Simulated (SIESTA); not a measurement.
Crystal: MgAu.

```
CELL_PARAMETERS angstrom
3.25900 0.00000 0.00000
0.00000 3.25900 0.00000
0.00000 0.00000 3.25900
ATOMIC_POSITIONS crystal
Au 0.00000 0.00000 0.00000
Mg 0.50000 0.50000 0.50000
```

| Item | Value |
| --- | --- |
| Program | SIESTA 5.4.2 |
| Task | single point |
| Functional | PBE |
| Potentials or basis | PseudoDojo 0.4 standard (PBE files) |
| Basis | DZP (energy shift 0.003 Ry; two zetas on semicore shells) |
| Grid cutoff | 800 Ry |
| Energy shift | 0.003 Ry |
| k mesh | 8 × 8 × 8 |
| Occupations | fermi-dirac, width 0.05 eV |
| Spin | no spin polarisation |

On this cell: pressure 5.5 GPa; largest force zero by symmetry; band gap on the k mesh none (metal or under the smearing width).

The same run follows on a disturbed copy (atoms moved at random, drawn with an rms of 0.05 Å):

```
Au Mg
1.0
     3.25900    0.00000    0.00000
     0.00000    3.25900    0.00000
     0.00000    0.00000    3.25900
Au Mg
1 1
Direct
  0.02195 0.02214 0.99012
  0.49242 0.51560 0.50015
```

Question: What changes?

Answer: The energy (extrapolated to zero smearing) moves by +12.1 meV/atom; pressure 5.9 GPa; largest force 0.466 eV/Å; band gap on the k mesh none (metal or under the smearing width).

Forces in eV/Å, atoms in the order of the input:
```
Au  -0.430 -0.098  0.149
Mg   0.430  0.099 -0.149
```

Stress tensor (GPa, compression positive):
```
 5.68  0.14 -0.26
 0.14  6.07 -0.03
-0.26 -0.03  6.08
```

Caveats: short orbitals over semicore shells can move pressures by several GPa; the basis of atomic orbitals isn't converged, which shifts pressures, moduli and gaps.

Of two timed runs behind this (PBE single point; inputs of 2 atoms), the shorter needed 32 s of wall time and the longer 35 s, on one thread of Arm Neoverse V1. Launch command: `siesta < MgAu.fdf > MgAu.out 2>&1`. The hosts were shared with other jobs, which can slow a run.
